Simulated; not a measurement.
**NbB2: the crystal squeezed far**

Aim: compress NbB2 step by step, far beyond the usual range, and follow pressure and electronic structure. Methods of the runs shown: PAW. Its runs: volume scaled by 1 (PAW); volume scaled by 0.85 (PAW); volume scaled by 0.6 (PAW); volume scaled by 0.4 (PAW).

Program: an electronic-structure code. Level of theory: DFT, PBE, PAW with the program's default frozen-core files, scalar-relativistic. These are calculated values, not measurements.

1 further run of the same task is left out (it didn't finish).

## (1) Starting point

Symmetry: P6/mmm, No. 191, hexagonal system. The conventional cell has a = 3.111 Å, b = 3.111 Å, c = 3.345 Å, α = 90.00°, β = 90.00°, γ = 120.00°. Nb (site symmetry 6/mmm) is surrounded by 12 B at 2.45 Å. Around B (site symmetry -6m2) lie 3 B at 1.80 Å and 6 Nb at 2.45 Å.

As a file:

```cif
data_structure
_symmetry_space_group_name_H-M 'P 1'
_symmetry_Int_Tables_number 1
_cell_length_a 3.1111
_cell_length_b 3.1111
_cell_length_c 3.3452
_cell_angle_alpha 90.000
_cell_angle_beta 90.000
_cell_angle_gamma 120.000
_cell_volume 28.04
loop_
_atom_site_label
_atom_site_type_symbol
_atom_site_fract_x
_atom_site_fract_y
_atom_site_fract_z
_atom_site_occupancy
Nb1 Nb 0.00000 0.00000 0.00000 1
B1 B 0.33333 0.66667 0.50000 1
B2 B 0.66667 0.33333 0.50000 1
```

Whether this phase is the stable one at these pressures isn't tested.

Atoms are numbered in the order of the input: Nb1, B2, B3.

## (2) Volume scaled by 1, PAW

Contents of input.yaml:

```yaml
crystal:
  lattice:
    - [3.1110939549, 0.0, 0.0]
    - [-1.5555469774, 2.6942863985, 0.0]
    - [0.0, 0.0, 3.34520631]
  atoms:
    - { symbol: Nb, position: [0.0, 0.0, 0.0] }
    - { symbol: B, position: [0.3333333333, 0.6666666667, 0.5] }
    - { symbol: B, position: [0.6666666667, 0.3333333333, 0.5] }
kpoints:
  mp_grid: { grid: [13, 13, 11] }
  band_path:
    path:
      - [0.0, 0.0, 0.0]
      - [0.5, 0.0, 0.0]
      - [0.3333333333, 0.3333333333, 0.0]
      - [0.0, 0.0, 0.0]
      - [0.0, 0.0, 0.5]
      - [0.5, 0.0, 0.5]
      - [0.3333333333, 0.3333333333, 0.5]
      - [0.0, 0.0, 0.5]
      - [0.5, 0.0, 0.5]
    npoints: 6
scf:
  occupations: { method: fermi_dirac, width: 0.05 }
hamiltonian:
  xc: pbe
  pseudopotentials: { kind: paw }
output:
  forces: true
  stress: true
  eigenvalues: true
  efg: { contact_densities: true }
  populations: true
```

Launch:

```sh
dft run input.yaml --threads 1 --pin off --max-ram 3072MiB --backend cpu --events-out ev --progress --plain --runs-dir out
```

Log:

```text
Nb: output.efg is read without spin–orbit coupling, which moves field gradients at and beside such atoms by some per cent and up to a factor of two; PAW files take it under magnetization.noncollinear and magnetization.spin_orbit
Engine: dft
Pseudopotentials: kind: paw
Pseudopotential: Nb, paw, valence charge 13, recommended cutoff 420 eV (normal)
Pseudopotential: B, paw, valence charge 3, recommended cutoff 420 eV (normal)
Functional definition: PBE
  parameter kappa = 0.804
  parameter beta = 0.06672455060314922
  exchange = pbe_x(kappa = kappa, mu = beta*pi^2/3)
  correlation = pbe_c(beta = beta)
Crystal: 3 atoms, lattice volume = 28.040 Å³
Basis set: ecut = 420 eV, 563 PW (Γ), exchange–correlation on 48×48×48 points (8 copies of the dense FFT grid, shifted against one another)
Bands: 14, of which v1, the nominal top of the filled ones, is band 10 counted from 1 (9 counted from 0)
Symmetry: 24 space group operations
Space group: P6/mmm (ITA 191), of the structure as read, at distance tolerance 3.0e-5 Å
k-points: 126 of 1859
Non-local potential: Nb, projectors of the file, l = 0: 3, l = 1: 2, l = 2: 2, l = 3: 1
Non-local potential: B, projectors of the file, l = 0: 2, l = 1: 2, l = 2: 1
PAW form: soft (Blöchl's): semilocal exchange-correlation on the pseudo side does not see the compensation charge
PAW one-centre angular grid: Nb, 590 points (default); XC on 64 Gauss nodes
PAW one-centre angular grid: B, 110 points (default); XC on 64 Gauss nodes
Initial density: superposition of atomic densities (neutral atoms: chi_scale 0, normalization atom), corrected by the library's trained network
Initial wavefunctions: pseudopotential atomic-orbital guess
Functional: x = pbe(κ = 0.804, μ = 0.2195149727645171), c = pbe(β = 0.06672455060314922)
SCF iter   1: F=—  HF=-4866.308163 eV  |F-HF|=—  |Δ(HF+E_count)|=         —  Δρ=1.41e-3  dr2=4.32e-4  ethr=1.77e-3  ⟨swp⟩=5.8  Hψ=9530  notcnv=0
preconditioner: auto → none  [metal: Δε(μ)=0.012 eV  Ē_g=9.236 eV  σ=0.050 eV  W_gap=0.06  n_scr=8 (ndim 8)  ℏωp=23.3 eV  f_vac=0.000  D(μ)=0.94/eV (n_scr^D=8)  sad-step TF]
SCF iter   2: F=—  HF=-4866.307987 eV  |F-HF|=—  |Δ(HF+E_count)|=   1.76e-4  Δρ=8.85e-4  dr2=2.24e-4  ethr=2.28e-6  ⟨swp⟩=2.0  Hψ=3175  notcnv=0
SCF iter   3: F=—  HF=-4866.307979 eV  |F-HF|=—  |Δ(HF+E_count)|=   7.94e-6  Δρ=3.10e-4  dr2=1.52e-5  ethr=1.18e-6  ⟨swp⟩=2.0  Hψ=2748  notcnv=0
SCF iter   4: F=—  HF=-4866.307974 eV  |F-HF|=—  |Δ(HF+E_count)|=   5.24e-6  Δρ=1.01e-4  dr2=1.27e-6  ethr=7.99e-8  ⟨swp⟩=2.1  Hψ=2780  notcnv=0
iter 5 did not close the SCF: its close was put off for the readings that it lacked (scf_convergence_deferred on its scf_iter line)
SCF iter   5: F=-4866.307973 eV  HF=-4866.307973 eV  |F-HF|=6.56e-8  |Δ(HF+E_count)|=   3.67e-7  Δρ=2.57e-5  dr2=9.14e-8  ethr=6.68e-9  ⟨swp⟩=2.0  Hψ=2944  notcnv=0
SCF iter   6: F=-4866.307973 eV  HF=-4866.307973 eV  |F-HF|=3.08e-9  |Δ(HF+E_count)|=   3.98e-8  Δρ=6.18e-6  dr2=4.61e-9  ethr=4.81e-10  ⟨swp⟩=2.7  Hψ=6459  notcnv=0
SCF 1 converged in 6 iterations: F = -4866.307973 eV  dr2 = 4.61e-9
NSCF: frozen V_eff on 49 k-points
SCF converged after 6 iterations
Free energy (F): -4866.307973 eV
Harris-Foulkes:  -4866.307973 eV  (|F-HF|=3.08e-9)
Internal energy: -4866.300110 eV  (E = F + TS)
E sigma→0 (E₀):  -4866.304042 eV
Entropy (-TS):   -0.007863 eV (-2.621 meV/atom)
Fermi energy:    18.212448 eV
--- Per-component energies (eV) ---
  E_band       = -23.589650
  E_kinetic    = 496.313455
  E_local      = -715.893133  (includes V_loc(G=0)·N_el)
  E_nonlocal   = 140.494870
  E_hartree    = 230.216743
  E_xc         = -242.262688
  E_vxc        = -292.616726  (∫ρ·V_xc dr)
  E_paw        = -3230.266036  (= ΣΔE_a)
  E_vpaw       = -112.320390  (= ΣTr[D̂ρ^β])
  E_aug_tail   = 0.000002  (compensation charges beyond the density's cutoff)
  E_ewald      = -1544.903322
  E_smearing   = -0.007863  (= −TS)
  E_closure    = -0.000000  (closes the sum)
  Σ components = -4866.307973   (vs F -4866.307973, Δ=0.00e0)
--- Forces (eV/Å), atoms counted from 1 ---
  atom   1  Nb    -0.00000000    -0.00000000     0.00000000
  atom   2  B      0.00000000     0.00000000    -0.00000000
  atom   3  B     -0.00000000    -0.00000000     0.00000000
  max |Σ_I F_I| component: 1.85e-16 eV/Å
--- Stress (GPa, compression-positive) ---
       -1.429890      -0.000000      -0.000000
        0.000000      -1.429890      -0.000000
       -0.000000      -0.000000      -2.621806
  P = ⅓ Tr σ = -1.8272 GPa (-18.272 kbar)
--- PAW observables at the nuclei: V_zz in 10²¹ V/m², potentials from the cell's mean, atoms counted from 1 ---
  atom   1  Nb V_zz =    +4.862975   η = 0.0000   by run symmetry: allowed
            electrostatic potential = -6143.346623 V   contact ρ = 540899.712563 e/Å³
  atom   2  B  V_zz =    +0.076877   η = 0.0000   by run symmetry: allowed
            electrostatic potential = -334.337487 V   contact ρ = 485.916348 e/Å³
  atom   3  B  V_zz =    +0.076877   η = 0.0000   by run symmetry: allowed
            electrostatic potential = -334.337487 V   contact ρ = 485.916348 e/Å³
--- Band table (eV; the first three rows and the last of 126) ---
  k-point 0: bands = ["-37.5581", "-13.7458", "-13.3033", "-13.3033", "4.0002", "13.9908", "13.9908", "14.0037", "15.0117", "19.4299", "19.4299", "21.2217", "21.2217", "22.4864"]
  k-point 1: bands = ["-37.5565", "-13.7728", "-13.3012", "-13.3012", "4.1287", "13.4165", "14.0814", "14.0814", "15.5314", "18.9529", "18.9529", "20.9426", "20.9426", "22.5282"]
  k-point 2: bands = ["-37.5522", "-13.8446", "-13.2956", "-13.2956", "4.4956", "12.4394", "14.3515", "14.3515", "16.3541", "18.1112", "18.1112", "20.2127", "20.2127", "22.5227"]
  k-point 125: bands = ["-37.4449", "-13.8827", "-13.8023", "-13.6991", "7.8072", "8.5378", "11.9976", "13.8663", "13.9741", "20.3024", "22.3370", "22.3503", "23.0924", "23.6294"]
--- Löwdin populations: 3 sites ---
  site symbol       q [e]
     0     Nb     12.3821
     1      B      3.2895
     2      B      3.2895
  spilling = 0.002046 (of n_electrons = 19.000000)
```

Wall time 5.8 s (1 thread of Arm Neoverse V1, shared host); peak memory 0.37 GiB.

This run gives: pressure -1.83 GPa; no gap; Vzz Nb1 4.86 (η = 0.00), B2 0.08 (η = 0.00) (10²¹ V/m²).

At the corners of the path (eV, zero at the Fermi level):

| point | band 6 | band 7 | band 8 | band 9 | band 10 | band 11 | band 12 |
| --- | --- | --- | --- | --- | --- | --- | --- |
| Γ | -4.22 | -4.22 | -4.21 | -3.20 | 1.22 | 1.22 | 3.01 |
| M | -9.80 | -5.17 | -4.37 | -4.21 | 0.31 | 1.68 | 2.54 |
| K | -9.11 | -8.40 | -3.75 | -3.75 | 0.03 | 0.03 | 1.11 |
| Γ | -4.22 | -4.22 | -4.21 | -3.20 | 1.22 | 1.22 | 3.01 |
| A | -8.51 | -1.94 | -1.94 | -1.69 | -1.69 | -1.14 | -1.14 |
| L | -8.17 | -6.15 | -5.71 | -3.41 | 2.03 | 2.89 | 3.49 |
| H | -10.08 | -6.17 | -4.27 | -4.27 | 2.13 | 4.44 | 4.44 |
| A | -8.51 | -1.94 | -1.94 | -1.69 | -1.69 | -1.14 | -1.14 |
| L | -8.17 | -6.15 | -5.71 | -3.41 | 2.03 | 2.89 | 3.49 |

## (3) Volume scaled by 0.85, PAW

Edit input.yaml of step 2 so:

```diff
@@ -2,5 +2,5 @@
   lattice:
-    - [3.1110939549, 0.0, 0.0]
-    - [-1.5555469774, 2.6942863985, 0.0]
-    - [0.0, 0.0, 3.34520631]
+    - [2.9470404864, 0.0, 0.0]
+    - [-1.4735202432, 2.5522119272, 0.0]
+    - [0.0, 0.0, 3.1688076843]
   atoms:
```

Launch:

```sh
dft run input.yaml --threads 1 --pin off --max-ram 3072MiB --backend cpu --events-out ev --progress --plain --runs-dir out
```

Log:

```text
Nb: output.efg is read without spin–orbit coupling, which moves field gradients at and beside such atoms by some per cent and up to a factor of two; PAW files take it under magnetization.noncollinear and magnetization.spin_orbit
[... 9 set-up lines as earlier in the session ...]
Crystal: 3 atoms, lattice volume = 23.834 Å³
Basis set: ecut = 420 eV, 455 PW (Γ), exchange–correlation on 40×40×48 points (8 copies of the dense FFT grid, shifted against one another)
Bands: 14, of which v1, the nominal top of the filled ones, is band 10 counted from 1 (9 counted from 0)
[... 1 set-up line as earlier in the session ...]
Space group: P6/mmm (ITA 191), of the structure as read, at distance tolerance 2.9e-5 Å
k-points: 126 of 1859
[... 8 set-up lines as earlier in the session ...]
SCF iter   1: F=—  HF=-4865.634189 eV  |F-HF|=—  |Δ(HF+E_count)|=         —  Δρ=1.80e-3  dr2=2.38e-4  ethr=1.77e-3  ⟨swp⟩=5.7  Hψ=9847  notcnv=0
preconditioner: auto → none  [metal: Δε(μ)=0.015 eV  Ē_g=10.566 eV  σ=0.050 eV  W_gap=0.07  n_scr=8 (ndim 8)  ℏωp=25.2 eV  f_vac=0.000  D(μ)=0.83/eV (n_scr^D=8)  sad-step TF]
SCF iter   2: F=—  HF=-4865.633968 eV  |F-HF|=—  |Δ(HF+E_count)|=   2.21e-4  Δρ=1.07e-3  dr2=1.00e-4  ethr=1.25e-6  ⟨swp⟩=2.0  Hψ=3249  notcnv=0
SCF iter   3: F=—  HF=-4865.634011 eV  |F-HF|=—  |Δ(HF+E_count)|=   4.29e-5  Δρ=2.86e-4  dr2=1.40e-5  ethr=5.27e-7  ⟨swp⟩=2.0  Hψ=2937  notcnv=0
SCF iter   4: F=—  HF=-4865.634007 eV  |F-HF|=—  |Δ(HF+E_count)|=   4.18e-6  Δρ=9.06e-5  dr2=1.10e-6  ethr=7.36e-8  ⟨swp⟩=2.2  Hψ=2883  notcnv=0
iter 5 did not close the SCF: its close was put off for the readings that it lacked (scf_convergence_deferred on its scf_iter line)
SCF iter   5: F=-4865.634006 eV  HF=-4865.634006 eV  |F-HF|=4.98e-8  |Δ(HF+E_count)|=   3.68e-7  Δρ=2.06e-5  dr2=6.33e-8  ethr=5.77e-9  ⟨swp⟩=2.0  Hψ=2947  notcnv=0
SCF iter   6: F=-4865.634006 eV  HF=-4865.634006 eV  |F-HF|=4.59e-9  |Δ(HF+E_count)|=   2.70e-8  Δρ=6.26e-6  dr2=6.02e-9  ethr=3.33e-10  ⟨swp⟩=2.5  Hψ=6199  notcnv=0
SCF 1 converged in 6 iterations: F = -4865.634006 eV  dr2 = 6.02e-9
NSCF: frozen V_eff on 49 k-points
SCF converged after 6 iterations
Free energy (F): -4865.634006 eV
Harris-Foulkes:  -4865.634006 eV  (|F-HF|=4.59e-9)
Internal energy: -4865.627239 eV  (E = F + TS)
E sigma→0 (E₀):  -4865.630623 eV
Entropy (-TS):   -0.006767 eV (-2.256 meV/atom)
Fermi energy:    21.587192 eV
--- Per-component energies (eV) ---
  E_band       = 34.859171
  E_kinetic    = 514.601620
  E_local      = -616.248899  (includes V_loc(G=0)·N_el)
  E_nonlocal   = 142.137895
  E_hartree    = 204.111391
  E_xc         = -247.977895
  E_vxc        = -300.146407  (∫ρ·V_xc dr)
  E_paw        = -3231.347598  (= ΣΔE_a)
  E_vpaw       = -113.706520  (= ΣTr[D̂ρ^β])
  E_aug_tail   = -0.000001  (compensation charges beyond the density's cutoff)
  E_ewald      = -1630.903752
  E_smearing   = -0.006767  (= −TS)
  E_closure    = -0.000000  (closes the sum)
  Σ components = -4865.634006   (vs F -4865.634006, Δ=0.00e0)
--- Forces (eV/Å), atoms counted from 1 ---
  atom   1  Nb     0.00000000    -0.00000000     0.00000000
  atom   2  B      0.00000000    -0.00000000     0.00000000
  atom   3  B      0.00000000     0.00000000     0.00000000
  max |Σ_I F_I| component: 1.11e-16 eV/Å
--- Stress (GPa, compression-positive) ---
       63.359415      -0.000000       0.000000
       -0.000000      63.359415       0.000000
        0.000000       0.000000      56.672226
  P = ⅓ Tr σ = 61.1304 GPa (611.304 kbar)
--- PAW observables at the nuclei: V_zz in 10²¹ V/m², potentials from the cell's mean, atoms counted from 1 ---
  atom   1  Nb V_zz =    +5.474552   η = 0.0000   by run symmetry: allowed
            electrostatic potential = -6147.789349 V   contact ρ = 540905.595207 e/Å³
  atom   2  B  V_zz =    +0.035683   η = 0.0000   by run symmetry: allowed
            electrostatic potential = -338.735299 V   contact ρ = 486.322382 e/Å³
  atom   3  B  V_zz =    +0.035683   η = 0.0000   by run symmetry: allowed
            electrostatic potential = -338.735299 V   contact ρ = 486.322382 e/Å³
--- Band table (eV; the first three rows and the last of 126) ---
  k-point 0: bands = ["-34.0028", "-10.2736", "-9.5959", "-9.5959", "6.3441", "16.5673", "16.6624", "16.6624", "18.2306", "23.2183", "23.2183", "25.2576", "25.2576", "26.3050"]
  k-point 1: bands = ["-33.9993", "-10.3253", "-9.5919", "-9.5919", "6.5132", "16.1279", "16.7665", "16.7665", "18.6291", "22.5760", "22.5760", "24.8995", "24.8995", "26.6146"]
  k-point 2: bands = ["-33.9900", "-10.4613", "-9.5813", "-9.5813", "6.9924", "15.2318", "17.0769", "17.0769", "19.4451", "21.5141", "21.5141", "23.9833", "23.9833", "26.4547"]
  k-point 125: bands = ["-33.7717", "-10.5243", "-10.4548", "-10.2769", "10.1129", "10.8778", "14.9336", "16.7613", "17.0363", "24.2967", "26.8309", "27.0162", "27.8964", "28.2552"]
--- Löwdin populations: 3 sites ---
  site symbol       q [e]
     0     Nb     12.4446
     1      B      3.2568
     2      B      3.2568
  spilling = 0.002200 (of n_electrons = 19.000000)
```

Wall time 5.6 s (1 thread of Arm Neoverse V1, shared host); peak memory 0.36 GiB.

Read from it: pressure 61.13 GPa; no gap; Vzz Nb1 5.47 (η = 0.00), B2 0.04 (η = 0.00) (10²¹ V/m²).

(Part 1 of 2 ends here.)
